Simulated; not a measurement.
# EuAgBi: all-electron results

```
Eu Ag Bi
1.0
     4.87700    0.00000    0.00000
    -2.43850    4.22361    0.00000
     0.00000    0.00000    8.13900
Eu Ag Bi
2 2 2
Cartesian
  0.0000 0.0000 0.0000
  0.0000 0.0000 4.0695
  0.0000 2.8157 6.1042
  2.4385 1.4079 2.0347
  0.0000 2.8157 2.0347
  2.4385 1.4079 6.1042
```

Atom numbers follow the list: Eu1, Eu2, Ag3, Ag4, Bi5, Bi6.

The cell is COD entry 7209318, as deposited and not checked against the literature; nothing was relaxed.

Where the f shell is localised, expect the real compound to differ from this run without U.

The magnetic state is the one reached from the start moments; no search over orders was made, so it needn't be the ground state.

Spin–orbit coupling is left out, though it moves levels of the heavy atoms by tenths of an eV or more.

Levels of theory: DFT, PBE, all-electron LAPW, scalar-relativistic; DFT, PBE, PAW with the program's default frozen-core files, scalar-relativistic.

For LAPW: a Γ-centred 7×7×4 k mesh, Fermi–Dirac smearing of 0.03 eV, basis error target 1 meV/atom, spin-polarised from start moments Eu1 7, Eu2 7 μB. PAW takes a cutoff of 420 eV at this cell. The runs share mesh, smearing and spin set-up. Values come from LAPW unless marked.

```json
{"Pressure at this cell": "1.74 GPa", "Band gap": "none at this level of theory (metallic, semimetallic, or a small gap that the functional closes)", "Stress xx, yy, zz (compression positive)": "2.20, 2.20, 0.83 GPa", "Moment of the cell": "14.01 μB", "Moments in the spheres": "Eu1 6.87, Ag3 0.01, Bi5 -0.05 μB", "Density of states at the Fermi level (0.2 eV bin)": "1.58 states/eV per cell", "Löwdin charges (with 0.25 e of the cell spilling out of the atomic basis, so their sizes and signs hang on that basis)": "Eu1 0.01, Ag3 0.54, Bi5 -0.43 e", "Bader charges (from the PAW run)": "Eu1 +1.25, Ag3 -0.46, Bi5 -0.80 e", "Volume per atom": "27.94 Å³"}
```

Time and hardware: of two timed runs behind this (inputs of 6 atoms), the shorter took 63 s of wall time and the longer 3.6 min, on 2 threads (processor not recorded). The program was a development build.
